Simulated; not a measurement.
Strain response of CsSnBr3

Method: DFT PBEsol, scalar-relativistic, plane waves, PAW. Settings: 420 eV cutoff, 6×6×6 k-mesh, Gaussian smearing of 0.02 eV, no spin polarisation.

Starting point, cell and atoms relaxed:

```
CELL_PARAMETERS angstrom
5.76277 0.00000 0.00000
0.00000 5.76277 0.00000
0.00000 0.00000 5.76277
ATOMIC_POSITIONS crystal
Cs 0.00000 0.00000 0.00000
Sn 0.50000 0.50000 0.50000
Br 0.50000 0.00000 0.50000
Br 0.50000 0.50000 0.00000
Br 0.00000 0.50000 0.50000
```

Deformation: biaxial strain in the a-b plane, with the length and tilt of c and the atoms relaxed, all within the symmetry that the strain leaves. Energies are extrapolated to zero smearing. Gaps are Kohn–Sham gaps over the whole zone.

Spin-orbit coupling is left out, which matters for the bands and energies of heavy elements.

```csv
strain (%),ΔE (meV/atom),a (Å),b (Å),c (Å),gap (eV)
-6.0,62.3,5.417,5.417,5.875,metal
-4.0,25.6,5.532,5.532,5.835,metal
-2.0,6.0,5.648,5.648,5.798,metal
+0.0,0.0,5.763,5.763,5.763,0.21
+2.0,4.9,5.878,5.878,5.735,0.34
+4.0,18.8,5.993,5.993,5.708,0.44
+6.0,39.6,6.109,6.109,5.683,0.53
```

What stiffness (1/V) d²E/dε² at zero strain does a cubic fit over all points give?

A cubic fit gives (1/V) d²E/dε² = 119 GPa at zero strain (twice the biaxial modulus).

How does the free axis c answer a small strain?

Between the innermost points its strain is -0.27 times the applied one.

Cost: 11 of the runs behind this (inputs of 5 atoms) took 7 s to 2.2 min of wall time each (median 97 s), on one thread of Arm Neoverse N1 or Intel Xeon Platinum 8488C (Sapphire Rapids). Of these: PBEsol single point, 7 s; PBEsol cell relaxation (6 runs), 97 s to 2.2 min each. Each time covers all that its run computed. The hosts were shared, so the times are rough. The program was a development build.
